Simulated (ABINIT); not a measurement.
Runs of ABINIT 10.8.3 (patched build) on Si2Mo. Symmetry: I4/mmm, No. 139, tetragonal system. Conventional cell: a = 3.200 Å, b = 3.200 Å, c = 7.861 Å, α = 90.00°, β = 90.00°, γ = 90.00°. Mo (site symmetry 4/mmm) is surrounded by 10 Si at 2.62 Å. Si (site symmetry 4mm) has 5 Si at 2.61 to 2.63 Å and 5 Mo at 2.62 Å as nearest neighbours. 

```csv
task,level,potentials or basis,k mesh,cutoff (eV),fine-grid cutoff,bands in the sums,broadening (eV),scissor shift (eV),tensor components,gap on the mesh (eV),pressure (GPa),largest force (eV/Å)
positron lifetime,PBEsol,JTH PAW PBE v2.0,8 × 8 × 8,354,707.496 eV,-,-,-,-,none,-2.6,0.35
optical spectrum,PBEsol,PseudoDojo NC SR PBEsol v0.4 stringent,12 × 12 × 12,980,-,19,0.1,0,"[11, 33]",none,-2.9,0.32
single point,LDA,PseudoDojo NC SR LDA v0.4.1 standard,9 × 9 × 9,952,-,-,-,-,-,none,(a),0.40
single point,PBE,PseudoDojo NC SR PBE v0.4.1 standard,9 × 9 × 9,952,-,-,-,-,-,none,(b),0.30
single point,PBEsol,PseudoDojo NC SR PBEsol v0.4 stringent,9 × 9 × 9,980,-,-,-,-,-,none,-2.9,0.35
```

Alike in all rows: no spin polarisation; cell as given; smearing fermi-dirac 0.05 eV.

Task: Estimate the missing entries.

Result: (a) -6.6; (b) 2.0.

Caveats: the PAW basis is incomplete for the positron (some runs); the PAW data sets were made with another functional, which shifts forces and pressure a little (some runs); the intraband (Drude) term is left out (some runs); spectra need much finer meshes, so this one isn't converged (some runs); independent-particle spectra lack excitons (some runs).

A k mesh can miss the band edges, and the runs leave out spin-orbit coupling on Mo.

A gap of «none» marks a metal or a gap under the smearing width.

Time and hardware: 5 timed runs behind this (inputs of 3 atoms) took 54 s to 16 min of wall time each (median 2.6 min), on one thread of various Arm Neoverse and Intel Xeon processors. For example: PBE single point, 2.3 min; LDA single point, 2.6 min; PBEsol single point, 3 min. The times give a sense of scale, and aren't a controlled comparison. The hosts were shared, so the times are rough.
